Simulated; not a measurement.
This run on SmBi needs a look.

Contents of run.py:

```python
import json

import ase.io
import numpy as np

import dft as az

atoms = ase.io.read("SmBi.cif")
atoms.info.pop("occupancy", None)
atoms.set_initial_magnetic_moments([0.0, 5.0])

calculation = (
    az.Crystal.from_ase(atoms)
    .calculation()
    .kpoints(7, 7, 7)
    .functional("rpbe", dispersion="d3bjatm")
    .pseudopotentials(kind="paw", core="small")
    .spin("collinear")
    .scf(max_iterations=2, extra_bands=14)
    .occupations(method="fermi_dirac", width=0.15)
    .wannier(mesh=(6, 6, 6), projections=(az.TrialShell(site=0, l="s"), az.TrialShell(site=0, l="p"),
        az.TrialShell(site=1, l="s"), az.TrialShell(site=1, l="p")), minimise=True, disentanglement_window=(-4.9,
        27.1), disentanglement_frozen_window=(-1.9, 11.6), write_xyz=True)
    .band_table(publish=True)
)
outcome = calculation.run(threads=2, events_out="events.jsonl")

report = outcome.report
for line in open("events.jsonl"):
    event = json.loads(line)
    if event["event"] == "scf_iter":
        d = event["data"]
        print(f"SCF {d['iter']:3d}  HF = {d['harris_foulkes_ev']:.6f} eV  dr2 = {d['dr2_ev']:.2e} eV")
    elif event["event"] in ("relax_step", "md_step"):
        d = event["data"]
        print(f"{event['event']} {d['step']:3d}  E = {d['lagrangian_ev']:.6f} eV")
np.set_printoptions(precision=5, suppress=True, linewidth=110)
print("converged:", report["converged"], "after", report["n_iterations"], "iterations")
print(f"free energy {report['free_energy_ev']:.6f} eV, Fermi level {report['fermi_energy_ev']:.4f} eV")
for key in ("band_edges_ev", "magnetization_mub", "site_moments_mub", "site_moments_nc_mub", "forces_ev_ang",
                "stress_gpa"):
    if report.get(key) is not None:
        print(key, np.array(report[key]), sep="\n")
```

The input SmBi.cif:

```cif
data_SmBi
_cell_length_a 4.49861334
_cell_length_b 4.49861334
_cell_length_c 4.49861334
_cell_angle_alpha 60.00000000
_cell_angle_beta 60.00000000
_cell_angle_gamma 60.00000000
_space_group_name_H-M_alt 'P1'
_space_group_name_Hall 'P 1'
_space_group_IT_number 1
loop_
_space_group_symop_operation_xyz
'x,y,z'
loop_
_atom_site_label
_atom_site_type_symbol
_atom_site_symmetry_multiplicity
_atom_site_Wyckoff_symbol
_atom_site_fract_x
_atom_site_fract_y
_atom_site_fract_z
_atom_site_occupancy
Bi1 Bi 1 a 0.5000000000 0.5000000000 0.5000000000 1
Sm1 Sm 1 a 0.0000000000 0.0000000000 0.0000000000 1
```

Potentials or basis: built-in PAW small core.

Run with:

```sh
$ python run.py
```

Output:

```text
DeckWarning: basis.ecutwfc = 420 eV, auto-derived from the records' recommended cutoffs: set by Bi (normal level)
DeckWarning: of Bi, Sm the run reads no dataset of the core that `hamiltonian.pseudopotentials.core` asks for: this build lists none beside the file that it uses, or the input names that file
DeckWarning: where an SCF of this run starts from atoms to list the orders of its open shells, Sm (site 1, from 0) starts with 5.22 μB on its 4f shell, in the place of the 5.00 μB that the deck gives it: an open f shell starts with all that it can hold by Hund's first rule. To start from spheres of the given moment, type scf.initial_density.shell_occupations: []
PlacementWarning: RAYON_NUM_THREADS=2 ignored (pool sized by the plan → 2); use plan(threads=…)
Traceback (most recent call last):
  File "run.py", line 26, in <module>
  [frames inside libraries left out]
dft.NonConvergedError: did not converge after 2 iterations: dr2 = 1.60e0 (threshold 1.00e-7), under the density mixer `msr1`, which `scf.mixing.algorithm: auto` chose by the deck's other keys (type `scf.mixing.algorithm: msr1` to keep it); raise `scf.max_iter`, which need not help a stalled SCF, or adjust the mixing (`scf.mixing`) or, under a smearing, its width (`scf.occupations.width`, in either direction: another width is another result); this SCF holds its density and magnetisation to the symmetry operations that it keeps, and cannot end on a state that breaks one of them: if the state sought breaks one, re-run with `crystal.symmetry.detect: false`, without `crystal.symmetry.time_reversal: true`, on a non-collinear deck whose state breaks time reversal, with `crystal.symmetry.time_reversal: false` beside it (there exact exchange or a DFT+U term alone can polarise the run; a magnetic state wants starting moments), where the deck allows it (that run may end on another state, and need not converge either); the iterations of this SCF solved its open shells (`scf.mixing.spin_hold`): under `scf.lower_state_search: off` none does, but the run then seeks no lower state either and can end higher — the other mixer that `auto` picks from is left to try (`scf.mixing.algorithm: broyden`); it can need more iterations, either can converge an SCF that the other leaves open, and the two can end on different states; the input reference at `scf.mixing.algorithm` says more, and from which start to try it
```

Question: What happened, and what is wrong with the input?

Answer: The run did not converge. The input holds a flaw that was put in on purpose: too few SCF iterations.

Run time: the run behind this (2 atoms in its input, 2 SCF iterations) lasted 2.5 s of wall time on 2 threads of Arm Neoverse V2. The host was shared, and the program was a development build.
